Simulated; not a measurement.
**TaRu: the effect of functional**

The system is TaRu.

```
Ta Ru
1.0
     3.14393    0.00000    0.00000
     0.00000    3.14393    0.00000
     0.00000    0.00000    3.14393
Ta Ru
1 1
Direct
  0.50000 0.50000 0.50000
  0.00000 0.00000 0.00000
```

The cell isn't the ideal one: volume scaled by 0.96.

Alike in all runs:

```yaml
Program: an electronic-structure code
Task: single point
Potentials_or_basis: built-in PAW
k_mesh: 8 × 8 × 8
Occupations: fermi-dirac, width 0.05 eV
Spin: no spin polarisation
```

| functional | cutoff | pressure (GPa) |
| --- | --- | --- |
| LDA | 420 eV (not typed: the program's choice for these potentials) | ? |
| PBEsol | 420 eV (not typed: the program's choice for these potentials) | -0.6 |
| r2SCAN | 500 eV (not typed: the program's choice for these potentials) | 3.1 |

Task: What does the run with functional LDA give?

Result: Pressure -6.2 GPa.

Caveats: the PAW data sets come from PBE, with cores solved anew for the run's functional, which leaves a small shift of forces and pressure.

Wall time of the runs with 2 atoms in the input: PBEsol single point, 5.7 s; LDA single point, 5.8 s; r2SCAN single point, 9.4 s. They ran on 2 threads of Intel Xeon at 2.5 GHz (Skylake/Cascade Lake). This isn't a like-for-like benchmark. The hosts were shared with other jobs. The program was a development build.
